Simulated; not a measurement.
Runs of the program on NaNiO2. The structure is monoclinic, space group C2/m (No. 12). Conventional cell: a = 5.330 Å, b = 2.860 Å, c = 5.590 Å, α = 90.00°, β = 110.50°, γ = 90.00°. Around Ni (site symmetry 2/m) lie 6 O at 1.95 to 2.17 Å. Na (site symmetry 2/m) is surrounded by 6 O at 2.29 to 2.34 Å. Around O (site symmetry m) lie 3 Ni at 1.95 to 2.17 Å.

| task | level | cell | k mesh | cutoff (eV) | points for each segment of the path | mesh quality | gap on the mesh (eV) | pressure (GPa) | moment (μB) | relaxed volume (Å³/atom) | largest force (eV/Å) |
| --- | --- | --- | --- | --- | --- | --- | --- | --- | --- | --- | --- |
| band structure | PBEsol | as given | 6 × 6 × 3 | 420 | 14 | coarse | none | (a) | 1.00 | - | 1.24 |
| band structure | r2SCANh | as given | 6 × 6 × 3 | 500 | 4 | coarse | 1.13 | - | 1.00 | - | 1.26 |
| relaxation of cell and atoms | BLYP | relaxed | 11 × 11 × 5 | 420 | - | not flagged | - | 0.0 | 1.00 | 10.59 | - |
| relaxation of cell and atoms | PBEsol | relaxed | 11 × 11 × 5 | 420 | - | not flagged | - | 0.0 | 1.00 | (b) | - |

Alike in all rows: potentials or basis built-in PAW; spin collinear, ferromagnetic start; smearing fermi-dirac 0.05 eV.

Q: Fill in the values left out.

A: (a) -6.8; (b) 9.77.

Caveats: some runs use coarse meshes; a cell with one magnetic atom can't hold antiferromagnetic order, which such compounds often take; the PAW data sets come from PBE, with cores solved anew for the run's functional, which leaves a small shift of forces and pressure; forces of over 1 eV/Å show positions far from the minimum, so gaps and moduli don't describe the material at rest (some runs); the plane-wave basis is chosen anew once the cell has moved, so the energies of steps on either side of that aren't comparable (some runs); semilocal functionals often make such compounds metallic where correlation or magnetic order opens a gap, which also shifts bond lengths (some runs); the magnetic or orbital state may not be the lowest (some runs); the k mesh misses the band edges, so the gap on the mesh is wider than the one along the path (some runs).

A gap of «none» marks a metal or a gap under the smearing width.

Not every run made on this cell is shown here.

Wall-clock times with 4 atoms in the input: PBEsol band structure, 7.8 s; PBEsol cell relaxation, 34 s; BLYP cell relaxation, 38 s; r2SCANh band structure, 6.5 min. They ran on 2 threads of AMD EPYC 9R45 (Zen 5) or Arm Neoverse V2. Launch command: `dft run input.yaml --threads 2 --pin off --max-ram 5632MiB --backend cpu --events-out ev --progress --plain --runs-dir out`. This isn't a like-for-like benchmark. The hosts were shared, and the program was a development build.
